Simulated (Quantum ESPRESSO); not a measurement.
LaTe under changes of volume

One of the cells (33.324 Å³/atom); the others are scaled copies at fixed shape and fractional positions:

```
La Te
1.0
     0.00000    3.21800    3.21800
     3.21800    0.00000    3.21800
     3.21800    3.21800    0.00000
La Te
1 1
Direct
  0.00000 0.00000 0.00000
  0.50000 0.50000 0.50000
```

* Program: Quantum ESPRESSO 7.5
* Functional: PBE
* Potentials or basis: SSSP 1.3 efficiency PBE
* Cutoff: 748 eV
* Density cutoff: 5987 eV
* k mesh: 7 × 7 × 7
* Occupations: fermi-dirac, width 0.05 eV
* Spin: no spin polarisation

```csv
volume (Å³/atom),energy over the lowest point (meV/atom),pressure (GPa)
31.325,?,?
31.991,25.72,4.1
32.658,11.63,2.7
33.324,3.26,1.4
33.991,0.00,0.2
34.657,1.34,-0.8
35.324,6.79,-1.7
```

Task: What does the run at 31.325 Å³/atom give?

Result: Energy over the lowest point 46.17 meV/atom; pressure 5.8 GPa.

Worked out: A Birch-Murnaghan fit of order 3 (a polynomial in V^(-2/3)) to the other rows has its minimum at 34.12 Å³/atom with B0 = V·E''(V) = 55 GPa and B' = 4.6. It gives 46.16 meV/atom at 31.325 Å³/atom, against the run's 46.17, and -dE/dV = 5.7 GPa, against 5.8.

Energies are extrapolated to zero smearing.

Timing: 7 timed runs behind this (PBE single point; inputs of 2 atoms) needed 48 s to 1.7 min of wall time each (median 69 s), on one thread of Intel Xeon 6975P-C (Granite Rapids). Launch command: `OMP_NUM_THREADS=1 pw.x -in pw.in > pw.out`. The hosts were shared with other jobs.
